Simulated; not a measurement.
The system is Mn3SnN.

```
Sn Mn N
1.0
     4.06000    0.00000    0.00000
     0.00000    4.06000    0.00000
     0.00000    0.00000    4.06000
Sn Mn N
1 3 1
Direct
  0.00000 0.00000 0.00000
  0.50000 0.50000 0.00000
  0.50000 0.00000 0.50000
  0.00000 0.50000 0.50000
  0.50000 0.50000 0.50000
```

| Quantity | Value |
| --- | --- |
| Program | unnamed code |
| Task | relaxation of cell and atoms |
| Functional | PBEsol |
| Potentials or basis | built-in PAW |
| Cutoff | 420 eV (not typed: the program's choice for these potentials) |
| k mesh | 7 × 7 × 7 |
| Occupations | fermi-dirac, width 0.05 eV |
| Spin | collinear spin, ferromagnetic start |
| Starting moments | [0.0, 4.0, 4.0, 4.0, 0.0] μB |

At the start: volume 13.38 Å³/atom.

**Question.** How do energy, volume and symmetry change on relaxing?

**Answer.** It ends after 9 steps and the volume is 11.12 Å³/atom (-16.9 %); space group Pm-3m (No. 221, to 0.05 Å); moment 2.44 μB per cell.

The path:
```csv
step,energy change (eV),largest force (eV/Å),volume (Å³)
1,0.0000,0.0000,66.92
2,-0.5450,0.0000,62.18
3,-0.9359,0.0000,53.32
4,-1.0057,0.0000,56.27
5,-1.0117,0.0000,55.69
6,-1.0119,0.0000,55.64
7,-1.0041,0.0000,55.64
8,-1.0042,0.0000,55.60
9,-1.0041,0.0000,55.60
```

Final structure:
```yaml
crystal:
  lattice:
    - [3.81669, 0.00000, 0.00000]
    - [0.00000, 3.81669, 0.00000]
    - [0.00000, 0.00000, 3.81669]
  atoms:
    - { symbol: Sn, position: [0.00000, 0.00000, 0.00000] }
    - { symbol: Mn, position: [0.50000, 0.50000, 0.00000] }
    - { symbol: Mn, position: [0.50000, 0.00000, 0.50000] }
    - { symbol: Mn, position: [0.00000, 0.50000, 0.50000] }
    - { symbol: N, position: [0.50000, 0.50000, 0.50000] }
```

Caveat: the volume moved by over 15 %; the plane-wave basis is chosen anew once the cell has moved, so the energies of steps on either side of that aren't comparable; only a ferromagnetic start was run, and an antiferromagnetic order may lie lower in energy; the PAW data sets come from PBE, with cores solved anew for the run's functional, which leaves a small shift of forces and pressure.

Timing: the PBEsol cell relaxation behind this (5 atoms in its input) took 42 s (wall time) on 2 threads of Arm Neoverse V2, with a peak memory of 0.44 GiB. Launch command: `dft run input.yaml --threads 2 --pin off --max-ram 5632MiB --backend cpu --events-out ev --progress --plain --runs-dir out`. The host was shared, so the time is rough. The program was a development build.
